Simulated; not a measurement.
A relaxation computed with an electronic-structure code, from input to last step.

```yaml
crystal:
  lattice:
    - [2.5921519098, 0.0, 0.0]
    - [0.0, 2.5921519098, 0.0]
    - [0.0, 0.0, 2.4956698288]
  atoms:
    - { symbol: Be, position: [0.0, 0.0, 0.0] }
    - { symbol: Co, position: [0.5, 0.5, 0.5], spin: 0.56 }
basis:
  ecutwfc: 500
kpoints:
  mp_grid: { grid: [20, 20, 20] }
hamiltonian:
  xc: r2scan
scf:
  occupations: { method: gaussian, width: 0.1 }
output:
  forces: true
  stress: true
  eigenvalues: true
  populations: true
magnetization:
  spin_polarized: true
relax:
  adjacent_minimum: "off"
  f_tol: 0.008
  max_steps: 40
  cell: { stress_tol: 0.015, fix: [c, angles] }
```

```bash
dft run input.yaml --threads 1 --pin off --max-ram 2560MiB --backend cpu --events-out ev --progress --plain --runs-dir out
```

The calculation used an electronic-structure code, DFT r2SCAN, scalar-relativistic, plane waves, PAW.

Of 5 frames 4 are shown, positions in Å and forces in eV/Å; the SCF threshold varies from step to step. Steps run on the plane waves of an earlier cell, with a Pulay correction in the pressure. The basis is chosen afresh for the last frame, the zero of the energies, and at times for earlier ones too; energy and pressure can step there, also at an unchanged geometry. Where two frames share a geometry here, they differ by under 2 meV/atom and 0.3 GPa.

```xyz
2
Lattice="2.5922 0.0000 0.0000 0.0000 2.5922 0.0000 0.0000 0.0000 2.4957" Properties=species:S:1:pos:R:3:forces:R:3 pbc="T T T" step=1 free_energy_over_end_meV_per_atom=0.28 pressure_GPa=3.74
Be    0.0000    0.0000    0.0000    0.0000    0.0000    0.0000
Co    1.2961    1.2961    1.2478    0.0000    0.0000    0.0000
2
Lattice="2.5958 0.0000 0.0000 0.0000 2.5958 0.0000 0.0000 0.0000 2.4957" Properties=species:S:1:pos:R:3:forces:R:3 pbc="T T T" step=2 free_energy_over_end_meV_per_atom=0.11 pressure_GPa=3.16
Be    0.0000    0.0000    0.0000    0.0000    0.0000    0.0000
Co    1.2979    1.2979    1.2478    0.0000    0.0000    0.0000
2
Lattice="2.6011 0.0000 0.0000 0.0000 2.6011 0.0000 0.0000 0.0000 2.4957" Properties=species:S:1:pos:R:3:forces:R:3 pbc="T T T" step=3 free_energy_over_end_meV_per_atom=0.03 pressure_GPa=2.33
Be    0.0000    0.0000    0.0000    0.0000    0.0000    0.0000
Co    1.3005    1.3005    1.2478    0.0000    0.0000    0.0000
2
Lattice="2.6012 0.0000 0.0000 0.0000 2.6012 0.0000 0.0000 0.0000 2.4957" Properties=species:S:1:pos:R:3:forces:R:3 pbc="T T T" step=5 free_energy_over_end_meV_per_atom=0.00 pressure_GPa=2.31
Be    0.0000    0.0000    0.0000    0.0000    0.0000    0.0000
Co    1.3006    1.3006    1.2478    0.0000    0.0000    0.0000
```

The run took 3 min on 1 thread of Intel(R) Xeon(R) 6975P-C (Granite Rapids), on a shared host, peak memory 0.77 GiB.

The state reached may not be the lowest one.